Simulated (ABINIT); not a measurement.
Write the native input for ABINIT 10.8.3 (patched build) that does the following.

- Task: equation of state
- Functional: LDA
- Potentials or basis: JTH PAW LDA v2.0
- Cutoff: 626 eV
- k mesh: 8 × 8 × 8
- Occupations: fermi-dirac, width 0.05 eV
- Spin: no spin polarisation
- Fine-grid cutoff: 1224.51 eV

The system is CaF2 (Fluorite).

```
Ca F
1.0
     0.00000    2.73100    2.73100
     2.73100    0.00000    2.73100
     2.73100    2.73100    0.00000
Ca F
1 2
Direct
  0.00000 0.00000 0.00000
  0.75000 0.75000 0.75000
  0.25000 0.25000 0.25000
```

These files were run (other wordings do the same):

run.abi

```
ndtset 7
getwfk -1
scalecart1 3*0.9795861087
scalecart2 3*0.9864848297
scalecart3 3*0.9932883884
scalecart4 3*1.0000000000
scalecart5 3*1.0066227096
scalecart6 3*1.0131594038
scalecart7 3*1.0196128224

pp_dirpath "./"
pseudos "Ca.LDA_PW-JTH.xml, F.LDA_PW-JTH.xml"

acell 3*1.0 Angstrom
rprim
     0.0000000000     2.7310000000     2.7310000000
     2.7310000000     0.0000000000     2.7310000000
     2.7310000000     2.7310000000     0.0000000000
ntypat 2
znucl 20 9
natom 3
typat 1 2 2
xred
     0.0000000000     0.0000000000     0.0000000000
     0.7500000000     0.7500000000     0.7500000000
     0.2500000000     0.2500000000     0.2500000000

ecut 23.0
pawecutdg 45.0

kptopt 1
ngkpt 8 8 8
nshiftk 1
shiftk 0.0 0.0 0.0

ixc 7

nband 16
occopt 3
tsmear 0.00183747

nstep 100
tolvrs 1.0e-9

iomode 3
prtwf 1
prtden 0
prteig 0
prtebands 0
```

Potentials or basis: JTH PAW LDA v2.0.

Command:

```sh
$ abinit run.abi > log 2>&1
```

Results of the run:

The equilibrium volume is 12.61 Å³/atom (rough: see the caveat) and the bulk modulus is 107 GPa (rough).

Caveat: pressures at fixed basis lie under the slope of the energies; the minimum lies near or beyond the end of the volumes run.

Wall time 3.7 min on 1 thread of Arm Neoverse N1, with other jobs on the host, peak memory 0.14 GiB.
